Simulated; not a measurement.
Starting structure of a cell relaxation (symmetry kept):

```
Ge S
1.0
     3.48580    0.00000    0.00000
     0.00000    3.48580    0.00000
     0.00000    0.00000   10.84329
Ge S
2 4
Direct
  0.00000 0.00000 0.50000
  0.50000 0.50000 0.00000
  0.00000 0.50000 0.86866
  0.00000 0.50000 0.36866
  0.50000 0.00000 0.63134
  0.50000 0.00000 0.13134
```

The calculation used an electronic-structure code, DFT PBEsol, scalar-relativistic, plane waves, PAW.

Settings: cutoff 420 eV, Γ-centred mesh 8×8×4 on the computed 6-atom cell, Gaussian smearing of 0.02 eV; no spin polarisation.

Q: What does it relax to?

A: The volume increases by 0.26 Å³/atom to 22.22 Å³/atom, and the energy falls by 0.9 meV/atom. Final structure:
```cif
data_structure
_symmetry_space_group_name_H-M 'P4_2/nmc:1'
_symmetry_Int_Tables_number 137
_cell_length_a 3.4706
_cell_length_b 3.4706
_cell_length_c 11.0679
_cell_angle_alpha 90.000
_cell_angle_beta 90.000
_cell_angle_gamma 90.000
_cell_volume 133.32
loop_
_atom_site_label
_atom_site_type_symbol
_atom_site_symmetry_multiplicity
_atom_site_Wyckoff_symbol
_atom_site_fract_x
_atom_site_fract_y
_atom_site_fract_z
_atom_site_occupancy
Ge1 Ge 2 b 0.00000 0.00000 0.50000 1
S1 S 4 d 0.00000 0.50000 0.87167 1
```

Course of the relaxation (steps run on the plane waves of an earlier cell, and the basis is chosen afresh near the end, so energy and pressure can step there; trial steps that raised the energy were taken back; energies are free energies):

| step | E − E_final (meV/atom) | largest force component (eV/Å) | P (GPa) | V (Å³/atom) |
| --- | --- | --- | --- | --- |
| 1 | 0.9 | 0.115 | -0.60 | 21.96 |
| 2 | 0.2 | 0.023 | -0.16 | 22.06 |
| 3 | 0.1 | 0.006 | 0.12 | 22.12 |
| 4 | 0.0 | 0.015 | 0.02 | 22.24 |
| 5 | 0.0 | 0.000 | 0.00 | 22.22 |
| 6 | 0.0 | 0.000 | 0.00 | 22.22 |

The cell holds layers, and where no dispersion correction was added their binding is poorly described.

Cost: 1 run of about 1.4 core-minutes, on Intel Xeon Platinum 8259CL (Skylake/Cascade Lake) (shared hosts).